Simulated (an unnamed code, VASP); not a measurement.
# InSe: VASP beside the unnamed code

Wanted: the spread between two codes on one cell, functional and k mesh. Of the first pair: The structure shown is the start of the unnamed-code relaxation below; VASP solves that cell, so the two are compared at the walk's first step.

Calculated with the unnamed code; plane waves, with VASP 6.6.1 beside it; PBEsol with D3(BJ).

### 1. The starting structure

The cell holds 8 atoms: 4 Se and 4 In. Its edges and angles: a = 4.000 Å, b = 4.000 Å, c = 29.798 Å, α = 90.0°, β = 90.0°, γ = 120.0°. It derives from InSe. Vacuum lies along c.

As a file:

```cif
data_structure
_symmetry_space_group_name_H-M 'P 1'
_symmetry_Int_Tables_number 1
_cell_length_a 4.0000
_cell_length_b 4.0000
_cell_length_c 29.7977
_cell_angle_alpha 90.000
_cell_angle_beta 90.000
_cell_angle_gamma 120.000
_cell_volume 412.89
loop_
_atom_site_label
_atom_site_type_symbol
_atom_site_fract_x
_atom_site_fract_y
_atom_site_fract_z
_atom_site_occupancy
Se1 Se 0.00000 0.00000 0.73152 1
Se2 Se 0.00000 0.00000 0.55172 1
Se3 Se 0.33333 0.66667 0.44828 1
Se4 Se 0.33333 0.66667 0.26848 1
In5 In 0.33333 0.66667 0.68901 1
In6 In 0.33333 0.66667 0.59435 1
In7 In 0.66667 0.33333 0.40576 1
In8 In 0.66667 0.33333 0.31111 1
```

### 2. The unnamed code: relaxation, PBEsol with D3(BJ)

The unnamed code runs on its default PAW (the set named soft_2) files.

The two programs are compared at the cell with which this relaxation starts, whose forces are those of its first step.

input.yaml reads:

```yaml
crystal:
  lattice:
    - [4.0, 0.0, 0.0]
    - [-2.0, 3.464101615, 0.0]
    - [0.0, 0.0, 29.797712]
  atoms:
    - { symbol: Se, position: [0.0, 0.0, 0.731523011] }
    - { symbol: In, position: [0.333333333, 0.666666667, 0.689008203] }
    - { symbol: In, position: [0.333333333, 0.666666667, 0.594348318] }
    - { symbol: Se, position: [0.0, 0.0, 0.551720213] }
    - { symbol: Se, position: [0.333333333, 0.666666667, 0.448279787] }
    - { symbol: In, position: [0.666666667, 0.333333333, 0.40576498] }
    - { symbol: In, position: [0.666666667, 0.333333333, 0.311105094] }
    - { symbol: Se, position: [0.333333333, 0.666666667, 0.268476989] }
kpoints:
  mp_grid: { grid: [12, 12, 1] }
scf:
  occupations: { method: fermi_dirac, width: 0.02 }
  n_extra_bands: 8
hamiltonian:
  xc: pbesol
  pseudopotentials: { kind: paw }
  dispersion: d3bj
output:
  forces: true
  write_potential: true
  volumetric_format: []
relax:
  f_tol: 0.01
  max_steps: 40
  cell: { fix: [c, alpha, beta] }
```

The run is started by

```console
$ dft run input.yaml --threads 4 --pin off --max-ram 8192MiB --backend cpu --events-out ev --progress --plain --runs-dir out
```

Numbers of over 12 decimals in the logs are rounded to 6 here.

What it wrote:

```text
scf.n_extra_bands = 8 over 58 filled bands (N_el = 116.0): the run solves 66 bands
Engine: dft, x86_64-unknown-linux-gnu
Pseudopotentials: kind: paw
Pseudopotential: Se, paw, valence charge 16, recommended cutoff 420 eV (normal), Se.paw
Pseudopotential: In, paw, valence charge 13, recommended cutoff 420 eV (normal), In.paw
Functional definition: PBEsol
  exchange = pbesol_x
  correlation = pbesol_c
Crystal: 8 atoms, lattice volume = 412.889 Å³
Basis set: ecut = 420 eV, 8115 PW (Γ), exchange–correlation on 54×54×400 points (8 copies of the dense FFT grid, shifted against one another)
Bands: 66, of which v1, the nominal top of the filled ones, is band 58 counted from 1 (57 counted from 0)
Symmetry: 6 space group operations
Space group: P3m1 (ITA 156), of the structure as read, at distance tolerance 7.4e-5 Å
k-points: 19 of 144 (time reversal used)
Non-local potential: Se, projectors of the file, l = 0: 2, l = 1: 2, l = 2: 3, l = 3: 1
Non-local potential: In, projectors of the file, l = 0: 2, l = 1: 2, l = 2: 2, l = 3: 2
PAW form: soft (Blöchl's): semilocal exchange-correlation on the pseudo side does not see the compensation charge
PAW frozen core: Se, regenerated for the run's functional, and the local potential with it (the file was generated under x = pbe(κ = 0.804, μ = 0.219515), c = pbe(β = 0.066725))
PAW frozen core: In, regenerated for the run's functional, and the local potential with it (the file was generated under x = pbe(κ = 0.804, μ = 0.219515), c = pbe(β = 0.066725))
PAW one-centre angular grid: Se, 590 points (default); XC on 64 Gauss nodes
PAW one-centre angular grid: In, 590 points (default); XC on 64 Gauss nodes
Initial density: superposition of atomic densities (neutral atoms: chi_scale 0, normalization atom), corrected by the library's trained network
Initial wavefunctions: pseudopotential atomic-orbital guess
Functional: x = pbesol(κ = 0.804, μ = 0.123457), c = pbesol(β = 0.046)
SCF iter   1: F=—  HF=-43804.256697 eV  |F-HF|=—  |Δ(HF+E_count)|=         —  Δρ=3.52e-3  dr2=1.72e-1  ethr=1.77e-3  ⟨swp⟩=8.3  Hψ=5481  notcnv=0  defer=1
preconditioner: auto → Resta (q_TF=auto, 2.208 Å⁻¹)  ε∞=2.5  [insulator: Δε(μ)=1.036 eV  Ē_g=13.084 eV  σ=0.020 eV  W_gap=1.00  n_scr=86 (ndim 8)  ℏωp=15.9 eV  f_vac=0.445  D(μ)=0.00/eV (n_scr^D=0)  ε∞_Penn≈2.5  vacuum switching on, ρ_ref=1.2e-2 e/Å³]
SCF iter   2: F=—  HF=-43804.235616 eV  |F-HF|=—  |Δ(HF+E_count)|=   2.11e-2  Δρ=1.67e-3  dr2=9.13e-2  ethr=1.48e-4  ⟨swp⟩=2.9  Hψ=1784  notcnv=0  defer=70
SCF iter   3: F=—  HF=-43804.227484 eV  |F-HF|=—  |Δ(HF+E_count)|=   8.13e-3  Δρ=8.35e-4  dr2=1.37e-2  ethr=7.87e-5  ⟨swp⟩=2.3  Hψ=1427  notcnv=0  defer=70
SCF iter   4: F=—  HF=-43804.226374 eV  |F-HF|=—  |Δ(HF+E_count)|=   1.11e-3  Δρ=4.27e-4  dr2=9.80e-4  ethr=1.18e-5  ⟨swp⟩=1.9  Hψ=1379  notcnv=0  defer=70
SCF iter   5: F=—  HF=-43804.226514 eV  |F-HF|=—  |Δ(HF+E_count)|=   1.40e-4  Δρ=1.62e-4  dr2=1.12e-4  ethr=8.45e-7  ⟨swp⟩=2.0  Hψ=1473  notcnv=0  defer=70
SCF iter   6: F=—  HF=-43804.226582 eV  |F-HF|=—  |Δ(HF+E_count)|=   6.78e-5  Δρ=3.97e-5  dr2=2.43e-5  ethr=9.62e-8  ⟨swp⟩=2.0  Hψ=1516  notcnv=0  defer=70
SCF iter   7: F=—  HF=-43804.226561 eV  |F-HF|=—  |Δ(HF+E_count)|=   2.11e-5  Δρ=2.12e-5  dr2=9.25e-6  ethr=2.10e-8  ⟨swp⟩=2.0  Hψ=1424  notcnv=0  defer=70
SCF iter   8: F=—  HF=-43804.226561 eV  |F-HF|=—  |Δ(HF+E_count)|=   1.95e-7  Δρ=8.72e-6  dr2=6.77e-7  ethr=7.98e-9  ⟨swp⟩=1.9  Hψ=1292  notcnv=0  defer=70
SCF iter   9: F=-43804.226561 eV  HF=-43804.226561 eV  |F-HF|=5.81e-9  |Δ(HF+E_count)|=   3.24e-7  Δρ=2.49e-6  dr2=5.72e-8  ethr=8.62e-11  ⟨swp⟩=8.0  Hψ=9156  notcnv=0
SCF 1 converged in 9 iterations: F = -43804.226561 eV  dr2 = 5.72e-8
  greatest PAW one-centre occupation: 1.000 electrons in one spin orbital (limit 2), on the Se atom at site 4 (counted from 0), in its partial waves of l = 2
relax step   1: F+E_penalty+E_count = -43804.22656118 eV  Δ(F+E_penalty+E_count) = +0.000e0 eV  max|allowed force component| = 3.497e-1 eV/Å  Δτ_max = 0.0000 Å  P = -0.691 GPa  Ω = 412.889 Å³  fix = [c, alpha, beta]  reactions: c -0.926 GPa  (9 SCF iters, dr2 threshold 1.00e-7 eV, accepted)
[...]
relax step   5: F+E_penalty+E_count = -43804.29414802 eV  Δ(F+E_penalty+E_count) = -8.706e-4 eV  max|allowed force component| = 3.702e-3 eV/Å  Δτ_max = 0.0238 Å  P = -0.008 GPa  Ω = 403.353 Å³  energy of the carried Pulay correction = +9.643e-4 eV  fix = [c, alpha, beta]  reactions: c -0.027 GPa  (8 SCF iters, dr2 threshold 9.12e-8 eV, accepted)
[...]
relax step   6: F+E_penalty+E_count = -43804.29318468 eV  Δ(F+E_penalty+E_count) = +9.633e-4 eV  max|allowed force component| = 3.632e-3 eV/Å  Δτ_max = 0.0000 Å  P = -0.008 GPa  Ω = 403.353 Å³  fix = [c, alpha, beta]  reactions: c -0.026 GPa  stress off target by 9.05e-4 GPa on what of the cell is left free  SCF on the basis re-selected at this cell (its energy is not comparable with the rows above)  (6 SCF iters)
basis re-selected at this cell: Δ(F+E_penalty+E_count) = +9.633e-4 eV, ΔP = +0.000 GPa vs the last step (what re-selecting the basis moved, of the pressure what is left beyond the Pulay correction that the steps carried, after the strain that the cell walked since its last selection, with what the two solves' SCF thresholds leave and, on support functions, any second-order correction that the steps lacked; it is no m [...]
SCF converged after 6 iterations
Free energy (F): -43804.293185 eV
Harris-Foulkes:  -43804.293185 eV  (|F-HF|=5.09e-11)
Internal energy: -43804.293185 eV  (E = F + TS)
E sigma→0 (E₀):  -43804.293185 eV
Fermi energy:    2.151942 eV
--- Per-component energies (eV) ---
  E_band       = -2446.970168
  E_kinetic    = 1449.129187
  E_local      = -111056.402908  (includes V_loc(G=0)·N_el)
  E_nonlocal   = -897.013282
  E_hartree    = 54594.920760
  E_xc         = -1267.153836
  E_vxc        = -791.751348  (∫ρ·V_xc dr)
  E_paw        = -23808.087520  (= ΣΔE_a)
  E_vpaw       = -340.770862  (= ΣTr[D̂ρ^β])
  E_aug_tail   = -0.002291  (compensation charges beyond the density's cutoff)
  E_ewald      = 37177.401877
  E_disp       = -2.062583  (pairwise vdW)
  E_core_change = 4.977412  (= ΣΔE_core)
  E_smearing   = -0.000000  (= −TS)
  E_closure    = 0.000000  (closes the sum)
  Σ components = -43804.293185   (vs F -43804.293185, Δ=0.00e0)
--- Forces (eV/Å), atoms counted from 1 ---
  atom   1  Se     0.00000000    -0.00000000    -0.00183447
  atom   2  In     0.00000000     0.00000000    -0.00068609
  atom   3  In    -0.00000000     0.00000000    -0.00363153
  atom   4  Se     0.00000000    -0.00000000     0.00054003
  atom   5  Se     0.00000000    -0.00000000    -0.00002325
  atom   6  In     0.00000000     0.00000000     0.00299414
  atom   7  In     0.00000000     0.00000000     0.00066051
  atom   8  Se     0.00000000    -0.00000000     0.00198076
  max |Σ_I F_I| component: 9.66e-8 eV/Å
--- Stress (GPa, compression-positive) ---
        0.000905      -0.000000      -0.000000
        0.000000       0.000905      -0.000000
       -0.000000      -0.000000      -0.026475
  P = ⅓ Tr σ = -0.0082 GPa (-0.082 kbar)
--- Band table (eV; the first three rows and the last of 19) ---
  k-point 0: bands = [... 54 lower, 0.8261, 0.8989, 0.8989, 1.4550, 2.7043, 3.4964, 4.1121, 4.2330, ... 4 higher]
  k-point 1: bands = [... 54 lower, 0.7385, 0.8296, 0.8770, 1.5453, 3.1595, 3.7504, 4.5274, 4.5589, ... 4 higher]
  k-point 2: bands = [... 54 lower, 0.5156, 0.6412, 0.9334, 1.5124, 3.7860, 4.0483, 4.7178, 4.8290, ... 4 higher]
  k-point 18: bands = [... 54 lower, -0.3357, -0.1818, 0.0061, 0.2338, 3.5054, 3.6284, 4.3893, 4.4341, ... 4 higher]
--- Relaxed structure (5 steps of the walk, 4 accepted, 1 SCFs on fresh bases) ---
  F+E_penalty+E_count = -43804.29318468 eV   max|allowed force component| = 3.632e-3 eV/Å   (the final SCF, on the basis selected at the relaxed cell)
  cell:  # Å, volume = 403.3528 Å³
    - [3.953536, 0, 0]
    - [-1.976768, 3.423863, 0]
    - [0, 0, 29.797712]
  atoms:
    - { symbol: Se, position: [-2.9360768911973544e-17, -1.6190752446758435e-17, 0.725700] }
    - { symbol: In, position: [0.333333, 0.666667, 0.682139] }
    - { symbol: In, position: [0.333333, 0.666667, 0.589786] }
    - { symbol: Se, position: [-2.924741712795378e-17, -1.6190752446758435e-17, 0.546309] }
    - { symbol: Se, position: [0.333333, 0.666667, 0.453699] }
    - { symbol: In, position: [0.666667, 0.333333, 0.410283] }
    - { symbol: In, position: [0.666667, 0.333333, 0.317938] }
    - { symbol: Se, position: [0.333333, 0.666667, 0.274372] }
```

Run time: 57 s. Hardware: 4 threads of Intel Xeon 6975P-C (Granite Rapids), shared host; peak memory 1.2 GiB.

Reading the cycles: dr2 is the Hartree energy of the density residual (eV), the measure of convergence; HF is the Harris–Foulkes estimate of the energy, which meets the free energy F at convergence.

### 3. VASP: single point, PBEsol with D3(BJ), start cell, pair 1

The same cell, functional, mesh and smearing now go to VASP, with its own data sets.

Lines of VASP's logs that name or quote its potential files are left out.

INCAR reads:

```
SYSTEM = InSe
PREC = Accurate
ENCUT = 400
EDIFF = 1E-06
NELM = 120
ISMEAR = -1
SIGMA = 0.02
LREAL = .FALSE.
ALGO = Normal
GGA = PS
IVDW = 12
NBANDS = 47
LORBIT = 11
LWAVE = .FALSE.
LCHARG = .FALSE.
ISIF = 2
LASPH = .TRUE.
GGA_COMPAT = .FALSE.
EFERMI = MIDGAP
KPAR = 2
```

POSCAR reads:

```
InSe
1.0
    4.0000000000      0.0000000000      0.0000000000
   -2.0000000000      3.4641020000      0.0000000000
    0.0000000000      0.0000000000     29.7977120000
Se In
4 4
Direct
    0.0000000000      0.0000000000      0.7315230109
    0.0000000000      0.0000000000      0.5517202126
    0.3333332852      0.6666665704      0.4482797874
    0.3333332852      0.6666665704      0.2684769891
    0.3333332852      0.6666665704      0.6890082030
    0.3333332852      0.6666665704      0.5943483178
    0.6666667148      0.3333334296      0.4057649795
    0.6666667148      0.3333334296      0.3111050942
```

KPOINTS reads:

```
Automatic mesh
0
Gamma
12 12 1
0 0 0
```

PAW data sets: Se and In_d (PBE family, release 64).

The run is started by

```console
$ mpirun -np 2 vasp_std
```

What it wrote:

```text
[banner, memory and clock lines left out]
running    2 mpi-ranks, on    1 nodes
 distrk:  each k-point on    1 cores,    2 groups
 distr:  one band on    1 cores,    1 groups

 POSCAR found type information on POSCAR SeIn
 POSCAR found :  2 types and       8 ions
|                                                                             |
|               ----> ADVICE to this user running VASP <----                  |
|                                                                             |
|     You enforced a specific xc type in the INCAR file but a different       |
|     [... a line on the potential file left out ...]
|     I HOPE YOU KNOW WHAT YOU ARE DOING!                                     |
|                                                                             |

 LDA part: xc-table for (Slater+PW92), standard interpolation
 POSCAR, INCAR and KPOINTS ok, starting setup
 FFT: planning ... GRIDC
 FFT: planning ... GRID_SOFT
 FFT: planning ... GRID
 WAVECAR not read
 entering main loop
       N       E                     dE             d eps       ncg     rms          rms(c)
DAV:   1     0.649681515675E+03    0.64968E+03   -0.29153E+04  1930   0.126E+03
DAV:   2     0.522562825953E+02   -0.59743E+03   -0.58204E+03  1972   0.345E+02
DAV:   3    -0.278509536347E+02   -0.80107E+02   -0.78948E+02  2189   0.162E+02
DAV:   4    -0.319203320939E+02   -0.40694E+01   -0.40529E+01  2120   0.401E+01
DAV:   5    -0.320806822594E+02   -0.16035E+00   -0.16032E+00  2363   0.723E+00    0.981E+00
DAV:   6    -0.312102114301E+02    0.87047E+00   -0.15068E+00  2362   0.171E+01    0.577E+00
DAV:   7    -0.311540168305E+02    0.56195E-01   -0.10044E+00  2618   0.670E+00    0.126E+00
DAV:   8    -0.311422893852E+02    0.11727E-01   -0.12131E-01  2636   0.391E+00    0.103E+00
DAV:   9    -0.311430999580E+02   -0.81057E-03   -0.19550E-02  2351   0.787E-01    0.591E-01
DAV:  10    -0.311427904711E+02    0.30949E-03   -0.23771E-03  2533   0.599E-01    0.184E-01
DAV:  11    -0.311427919015E+02   -0.14304E-05   -0.92093E-04  2509   0.210E-01    0.368E-02
DAV:  12    -0.311427889176E+02    0.29839E-05   -0.12755E-04  2445   0.574E-02    0.427E-02
DAV:  13    -0.311427834359E+02    0.54817E-05   -0.23785E-05  2199   0.185E-02    0.218E-02
DAV:  14    -0.311427899659E+02   -0.65300E-05   -0.19742E-05  1791   0.257E-02    0.984E-03
DAV:  15    -0.311428291419E+02   -0.39176E-04   -0.75073E-06  1802   0.161E-02    0.609E-03
DAV:  16    -0.311429035866E+02   -0.74445E-04   -0.11829E-05  1706   0.143E-02    0.386E-03
DAV:  17    -0.311429245575E+02   -0.20971E-04   -0.24906E-06  1615   0.937E-03    0.227E-03
DAV:  18    -0.311429386294E+02   -0.14072E-04   -0.46799E-07  1469   0.932E-03    0.139E-03
DAV:  19    -0.311429484720E+02   -0.98426E-05   -0.72088E-07  1541   0.373E-03    0.111E-03
DAV:  20    -0.311429560919E+02   -0.76199E-05   -0.12958E-07  1389   0.325E-03    0.932E-04
DAV:  21    -0.311429642790E+02   -0.81870E-05   -0.20735E-07  1438   0.197E-03    0.594E-04
DAV:  22    -0.311429690380E+02   -0.47591E-05   -0.92602E-08  1365   0.194E-03    0.362E-04
DAV:  23    -0.311429720300E+02   -0.29920E-05   -0.11522E-07  1374   0.193E-03    0.910E-05
DAV:  24    -0.311429726417E+02   -0.61168E-06   -0.20491E-08  1324   0.115E-03
   1 F= -.33105555E+02 E0= -.33105555E+02  d E =-.594280E-12
```

OUTCAR, selected parts (step 3):

```text
ion  position               nearest neighbor table
   1  0.000  0.000  0.732-   5 2.63   5 2.63   5 2.63
   2  0.000  0.000  0.552-   6 2.64   6 2.64   6 2.64
   3  0.333  0.667  0.448-   7 2.63   7 2.63   7 2.63
   4  0.333  0.667  0.268-   8 2.64   8 2.64   8 2.64
   5  0.333  0.667  0.689-   1 2.63   1 2.63   1 2.63   6 2.82
   6  0.333  0.667  0.594-   2 2.64   2 2.64   2 2.64   5 2.82
   7  0.667  0.333  0.406-   3 2.63   3 2.63   3 2.63   8 2.82
   8  0.667  0.333  0.311-   4 2.64   4 2.64   4 2.64   7 2.82

  LATTYP: Found a hexagonal cell.
 ALAT       =     4.0000000000
 C/A-ratio  =     7.4494280000

 Subroutine GETGRP returns: Found  6 space group operations
 (whereof  6 operations were pure point group operations)

The static configuration has the point symmetry C_3v.

 Found     19 irreducible k-points:

   k-points           NKPTS =     19   k-points in BZ     NKDIM =     19   number of bands    NBANDS=     47

   dimension x,y,z NGX =    28 NGY =   28 NGZ =  196
   dimension x,y,z NGXF=    56 NGYF=   56 NGZF=  392

   ENCUT  =  400.0 eV  29.40 Ry    5.42 a.u.   6.52  6.52 48.59*2*pi/ulx,y,z

   NELECT =      76.0000    total number of electrons

 k-points in reciprocal lattice and weights: Automatic mesh
   0.00000000  0.00000000  0.00000000       0.007
   0.08333333  0.00000000  0.00000000       0.042
   0.16666667  0.00000000  0.00000000       0.042
   0.25000000  0.00000000  0.00000000       0.042
   0.33333333  0.00000000  0.00000000       0.042
   0.41666667 -0.00000000  0.00000000       0.042
   0.50000000  0.00000000  0.00000000       0.021
   0.08333333  0.08333333  0.00000000       0.042
   0.16666667  0.08333333  0.00000000       0.083
[...]
0.33333333  0.25000000  0.00000000       0.083
   0.33333333  0.33333333  0.00000000       0.014

 average (electrostatic) potential at core
       1 -58.0118       2 -58.0397       3 -58.0409       4 -57.9965       5-100.9917
       6-100.9901       7-100.9870       8-100.9771

 E-fermi :   0.0857

 k-point     1 :       0.0000    0.0000    0.0000
  band No.  band energies     occupation
    ...
     34      -1.2266      2.00000
     35      -1.2218      2.00000
     36      -1.1683      2.00000
     37      -1.1683      2.00000
     38      -0.4873      2.00000
     39       0.6008      0.00000
     40       1.2652      0.00000
     41       1.9733      0.00000
     42       2.0233      0.00000
     43       4.2937      0.00000
    ...

 k-point     2 :       0.0833    0.0000    0.0000
  band No.  band energies     occupation
    ...
     34      -1.3479      2.00000
     35      -1.3107      2.00000
     36      -1.2414      2.00000
     37      -1.0078      2.00000
     38      -0.4294      2.00000
     39       1.0424      0.00000
     40       1.5339      0.00000
     41       2.3751      0.00000
     42       2.3955      0.00000
     43       3.9054      0.00000
    ...

 k-point     3 :       0.1667    0.0000    0.0000
  band No.  band energies     occupation
    ...
     34      -1.5722      2.00000
     35      -1.5248      2.00000
     36      -1.4349      2.00000
     37      -0.9271      2.00000
     38      -0.4669      2.00000
     39       1.6695      0.00000
     40       1.9152      0.00000
     41       2.6692      0.00000
     42       2.7459      0.00000
     43       3.6445      0.00000
    ...

 Edisp (eV)   -1.96258

  Total      -1.42533    -1.42533    -2.36063     0.00000    -0.00000     0.00000
  in kB      -5.53087    -5.53087    -9.16022     0.00000    -0.00000     0.00000
  external pressure =       -6.74 kB  Pullay stress =        0.00 kB

  energy-cutoff  :      400.00
  volume of cell :      412.89
      direct lattice vectors                 reciprocal lattice vectors
     4.000000000  0.000000000  0.000000000     0.250000000  0.144337551  0.000000000
    -2.000000000  3.464102000  0.000000000     0.000000000  0.288675103  0.000000000
     0.000000000  0.000000000 29.797712000     0.000000000  0.000000000  0.033559624

 POSITION                                       TOTAL-FORCE (eV/Angst)
 -----------------------------------------------------------------------------------
      0.00000      0.00000     21.79771         0.000000      0.000000      0.042847
      0.00000      0.00000     16.44000         0.000000      0.000000     -0.095169
      0.00000      2.30940     13.35771         0.000000      0.000000      0.117317
      0.00000      2.30940      8.00000         0.000000      0.000000     -0.020800
      0.00000      2.30940     20.53087        -0.000000      0.000000     -0.369202
      0.00000      2.30940     17.71022        -0.000000      0.000000      0.285547
      2.00000      1.15470     12.09087         0.000000      0.000000     -0.307412
      2.00000      1.15470      9.27022        -0.000000     -0.000000      0.346872
 -----------------------------------------------------------------------------------
    total drift:                               -0.000001      0.000210     -0.000689

  FREE ENERGIE OF THE ION-ELECTRON SYSTEM (eV)
  ---------------------------------------------------
  free  energy   TOTEN  =       -33.1055550800 eV

  energy  without entropy=      -33.1055550800  energy(sigma->0) =      -33.10555508

 total charge
# of ion       s       p       d       tot
------------------------------------------
    1        1.472   2.335   0.023   3.829
    2        1.475   2.327   0.024   3.825
    3        1.474   2.328   0.024   3.827
    4        1.472   2.334   0.022   3.828
    5        0.855   0.675   9.886  11.416
    6        0.857   0.674   9.886  11.416
    7        0.857   0.676   9.886  11.418
    8        0.856   0.674   9.886  11.415
--------------------------------------------------
tot          9.317  12.022  39.636  60.976

[... 3 further parts left out ...]
```

(Continued in part 2 of 2.)

[Lines on the potential files, build, host, timing and source positions are cut from VASP's logs without a mark.]

[Logs are printed without paths, hosts, clocks, repeated set-up lines and the standing remarks that a program may print on its own settings, such as how far it seeks lower states.]

[Hosts, paths, dates, database ids (printed as entryN), source tags and the programs' standing remarks are cut or masked in the printed files.]

[VASP runs that did not converge can be left out without a line of their own.]
